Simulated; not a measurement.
Ca$_{2}$As from a semilocal functional to hybrids

```
Ca As
1.0
    -2.29371    2.29371    7.92510
     2.29371   -2.29371    7.92510
     2.29371    2.29371   -7.92510
Ca As
4 2
Direct
  0.50000 0.00000 0.50000
  0.00000 0.50000 0.50000
  0.32062 0.32062 0.00000
  0.67938 0.67938 0.00000
  0.13428 0.13428 0.00000
  0.86572 0.86572 0.00000
```

All runs: unnamed code, plane waves and PAW, scalar-relativistic (no spin–orbit coupling), 6×6×6 k-mesh, Gaussian smearing of 0.05 eV, no spin polarisation. Semilocal reference PBE: gap zero (metallic on this mesh), pressure -0.2 GPa. The hybrids carry no U.

Problem. Order these functionals by the gap that they give, smallest first.
A. HSE06-type hybrid with an exact-exchange fraction of 0.45 and a screening parameter of 0.5 Å⁻¹
B. HSE06-type hybrid with a screening parameter of 0.3 Å⁻¹
C. HSE06-type hybrid with a screening parameter of 0.15 Å⁻¹

Solution. A (0.28 eV), B (0.32 eV), C (0.63 eV).

Problem. What are the full results?

Solution. 
```tsv
functional	gap	pressure (GPa)	cutoff (eV)	core-seconds
HSE06-type hybrid with an exact-exchange fraction of 0.45 and a screening parameter of 0.5 Å⁻¹	0.28 eV	-0.1	420	1000
HSE06-type hybrid with a screening parameter of 0.3 Å⁻¹	0.32 eV	-0.2	420	840
HSE06-type hybrid with a screening parameter of 0.15 Å⁻¹	0.63 eV	-0.3	420	650
```

On shared hosts the hybrid runs at the reference's cutoff took roughly 33 to 50 times the core time of the semilocal one on the same mesh, with some more bands.

Caveats: core times come from shared hosts and scatter; gaps are read on a coarse mesh; stress loosely converged.

Hardware used for the timed runs behind this: 4 threads of Arm Neoverse V1. The machines were shared, and the program was a development build.
